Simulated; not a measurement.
This input for Bi2Pd was spoiled on purpose:

```yaml
crystal:
  lattice:
    - [6.4654562382, -2.1661023962, -0.043564818]
    - [6.4654562382, 2.1661023962, -0.043564818]
    - [-1.2901527564, 0.0, 5.6184686208]
  atoms:
    - { symbol: Bi, position: [0.159187777, 0.159187777, 0.3156806203] }
    - { symbol: Bi, position: [0.840812223, 0.840812223, 0.6843193797] }
    - { symbol: Bi, position: [0.5730361018, 0.5730361018, 0.7939420359] }
    - { symbol: Bi, position: [0.4269638982, 0.4269638982, 0.2060579641] }
    - { symbol: Pd, position: [0.223334527, 0.223334527, 0.8320856339] }
    - { symbol: Pd, position: [0.776665473, 0.776665473, 0.1679143661] }
basis:
  ecutwfc: 420
  ecutrho_ratio: 4
kpoints:
  mp_grid: { grid: [8, 8, 6] }
hamiltonian:
  xc: pbe
scf:
  occupations: { method: gaussian, width: 0.05 }
  max_iter: 60
output:
  forces: true
  stress: true
ecutwfc: 60
```

Launched as:
```sh
dft run input.yaml --threads 4 --pin off --max-ram 7168MiB --backend cpu --events-out ev --progress --plain --runs-dir out
```

Question: What is wrong with it?

Answer: A key at the top level, as another program takes it; here it belongs under basis. Against the sound input: ecutwfc: 60 (the cap on iterations is only a precaution).

What the program printed:

```
Error: YAML parse error: error: line 26 column 1: unknown field `ecutwfc`, expected one of crystal, accuracy, basis, kpoints, hamiltonian, magnetization, projection, total_charge, correlation, batch, efield, external_charges, scf, relax, neb, saddle, md, ramp, phonons, dielectric, real_time, elastic, magnetic_configurations, gw, evaluate, workflow, output, checkpoint, execution
  --> <input>:26:1
   |
```

The input was refused before any iteration. It ran for 0.04 s on 4 threads of AMD EPYC 7R43 64-Core Processor (Zen 3), with other jobs on the host, peak memory 0.028 GiB. The run before the change (PBE, 420 eV, 8×8×6 mesh) gave:

| run | P (GPa) | gap on the mesh (eV) | cell moment (μB) | largest force component (eV/Å) |
| --- | --- | --- | --- | --- |
| sound | 0.0 | metal | – | 0.004 |

The chain of runs began from a cell as deposited in COD, expanded in volume.
